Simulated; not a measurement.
**HBr under changes of volume**

One of the cells (23.744 Å³/atom); the others are scaled copies at fixed shape and fractional positions:

```
CELL_PARAMETERS angstrom
0.00000 2.82000 3.03150
2.77750 0.00000 3.03150
2.77750 2.82000 0.00000
ATOMIC_POSITIONS crystal
Br 0.50000 0.50000 0.50000
H 0.00000 0.00000 0.00000
```

```yaml
Program: an electronic-structure code
Functional: PBE
Potentials_or_basis: all-electron LAPW, scalar-relativistic
Cutoff: 136 eV (chosen from the basis error)
Basis_error_allowed: 0.0005 eV/atom
k_mesh: 8 × 8 × 8
Occupations: fermi-dirac, width 0.05 eV
Spin: no spin polarisation
```

```tsv
volume (Å³/atom)	energy over the lowest point (meV/atom)	pressure (GPa)
22.320	0.00	-7.1
22.795	21.06	-7.1
23.269	42.06	-7.1
23.744	62.96	-7.0
24.219	?	?
24.694	104.30	-6.9
25.169	124.68	-6.8
```

Q: What does the run at 24.219 Å³/atom give?

A: Energy over the lowest point 83.71 meV/atom; pressure -7.0 GPa.

Worked out: A Birch-Murnaghan fit of order 3 (a polynomial in V^(-2/3)) to the other rows has no minimum within the range. It gives 83.72 meV/atom at 24.219 Å³/atom, against the run's 83.71, and -dE/dV = -7.0 GPa, against -7.0.

Energies are extrapolated to zero smearing.

Run times: 7 timed runs behind this (PBE single point; inputs of 2 atoms) needed 12 to 13 s of wall time each (median 12 s), on one thread of Arm Neoverse N1. Launch command: `dft run input.yaml --threads 1 --pin off --max-ram 3072MiB --backend cpu --events-out ev --progress --plain --runs-dir out`. The hosts were shared, so the times are rough. The program was a development build.
